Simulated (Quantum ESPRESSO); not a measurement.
AlPt3:

```xyz
4
Lattice="3.8899 0.0000 0.0000 0.0000 3.8899 0.0000 0.0000 0.0000 3.8899" Properties=species:S:1:pos:R:3 pbc="T T T"
Pt    1.9450    0.0000    1.9450
Pt    1.9450    1.9450    0.0000
Pt    0.0000    1.9450    1.9450
Al    0.0000    0.0000    0.0000
```

The cell comes from a database or a generator and needn't be the stable form of this composition.

| Item | Value |
| --- | --- |
| Program | Quantum ESPRESSO 7.5 |
| Task | phonons |
| Functional | WC |
| Potentials or basis | GBRV 1.5 PBE |
| Cutoff | 612 eV |
| Density cutoff | 4898 eV |
| k mesh | 4 × 4 × 4, shifted |
| Occupations | cold, width 0.136 eV |
| Spin | no spin polarisation |
| Mixing beta | 0.5 |
| Most SCF iterations | 120 |
| SCF threshold | 8e-10 Ry |

Which optical modes does the crystal have at the zone centre, and which show in infrared and Raman spectra?

The optical modes are T2u + 2T1u. Infrared active: 2T1u. None is Raman active.

Optical modes at Γ, degenerate ones joined:
| cm⁻¹ | components | symmetry | active in |
| --- | --- | --- | --- |
| 106 | 3 | T2u | silent |
| 159 | 3 | T1u | IR |
| 211 | 3 | T1u | IR |

Caveat: the k mesh is coarse (spacing up to 0.40 Å⁻¹), so the values aren't converged; the mesh is thin for the phonons of a metal.

Run time: the WC phonon run behind this took 11 min of wall time on one thread of Arm Neoverse V1. The host was shared with other jobs.
